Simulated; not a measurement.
# ZrNb under changes of volume

One of the cells (20.435 Å³/atom); the others are scaled copies at fixed shape and fractional positions:

```
Nb Zr
1.0
     1.72019   -2.43956    0.00000
     1.72019    2.43956    0.00000
     0.00000    0.00000    4.86949
Nb Zr
1 1
Direct
  0.00000 0.00000 0.00000
  0.50000 0.50000 0.50000
```

The cell comes from a database or a generator and needn't be the stable form of this composition.

| Item | Value |
| --- | --- |
| Program | unnamed code |
| Functional | PBE |
| Potentials or basis | built-in PAW |
| Cutoff | 420 eV (not typed: the program's choice for these potentials) |
| k mesh | 9 × 9 × 6 |
| Occupations | fermi-dirac, width 0.05 eV |
| Spin | no spin polarisation |

| volume (Å³/atom) | energy over the lowest point (meV/atom) | pressure (GPa) |
| --- | --- | --- |
| 19.209 | 19.41 | 6.8 |
| 19.617 | 6.00 | 3.8 |
| 20.026 | 0.00 | 1.0 |
| 20.435 | 0.77 | -1.5 |
| 20.843 | 7.69 | -3.8 |
| 21.252 | ? | ? |
| 21.661 | 37.76 | -7.7 |

**Question.** What does the run at 21.252 Å³/atom give?

**Answer.** Energy over the lowest point 20.19 meV/atom; pressure -5.8 GPa.

Worked out: A Birch-Murnaghan fit of order 3 (a polynomial in V^(-2/3)) to the other rows has its minimum at 20.18 Å³/atom with B0 = V·E''(V) = 126 GPa and B' = 3.8 at fixed shape and positions, which overstates the stiffness. It gives 20.18 meV/atom at 21.252 Å³/atom, against the run's 20.19, and -dE/dV = -5.9 GPa, against -5.8.

Energies are extrapolated to zero smearing.

Timing: 7 timed runs behind this (PBE single point; inputs of 2 atoms) took 1.3 to 1.9 s of wall time each (median 1.5 s), on 2 threads of Arm Neoverse V2. Launch command: `dft run input.yaml --threads 2 --pin off --max-ram 5120MiB --backend cpu --events-out ev --progress --plain --runs-dir out`. The hosts were shared with other jobs. The program was a development build.
